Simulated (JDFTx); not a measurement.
# TlBi2 under changes of volume

One of the cells (31.927 Å³/atom); the others are scaled copies at fixed shape and fractional positions:

```
Bi Tl
1.0
     5.70866    0.00000    0.00000
    -2.85433    4.94385    0.00000
     0.00000    0.00000    3.39376
Bi Tl
2 1
Direct
  0.33333 0.66667 0.50000
  0.66667 0.33333 0.50000
  0.00000 0.00000 0.00000
```

The cell is a database's computed one.

| Quantity | Value |
| --- | --- |
| Program | JDFTx 1.7.0 (patched build) |
| Functional | PBEsol |
| Potentials or basis | PseudoDojo-SR-PBEsol-0.4.1-standard with smoothed tails |
| Cutoff | 898 eV |
| Density cutoff | 7184 eV |
| k mesh | 6 × 6 × 8 |
| Occupations | fermi-dirac, width 0.05 eV |
| Spin | no spin polarisation |

```csv
volume (Å³/atom),energy over the lowest point (meV/atom),pressure (GPa)
30.011,1.51,0.9
30.650,0.00,-0.1
31.289,?,?
31.927,8.24,-1.9
32.566,17.19,-2.6
33.204,28.89,-3.3
33.843,43.03,-3.8
```

Task: What does the run at 31.289 Å³/atom give?

Result: Energy over the lowest point 2.38 meV/atom; pressure -1.1 GPa.

Worked out: A Birch-Murnaghan fit of order 3 (a polynomial in V^(-2/3)) to the other rows has its minimum at 30.57 Å³/atom with B0 = V·E''(V) = 48 GPa and B' = 4.6 at fixed shape and positions, which overstates the stiffness. It gives 2.39 meV/atom at 31.289 Å³/atom, against the run's 2.38, and -dE/dV = -1.1 GPa, against -1.1.

Energies are extrapolated to zero smearing.

Cost: 7 timed runs behind this (PBEsol equation of state; inputs of 3 atoms) took 2.9 to 3.3 min of wall time each (median 3.1 min), on one thread of Arm Neoverse V2. Launch command: `jdftx -c 1 -i TlBi2.in -o TlBi2.out`. The hosts were shared, so the times are rough.
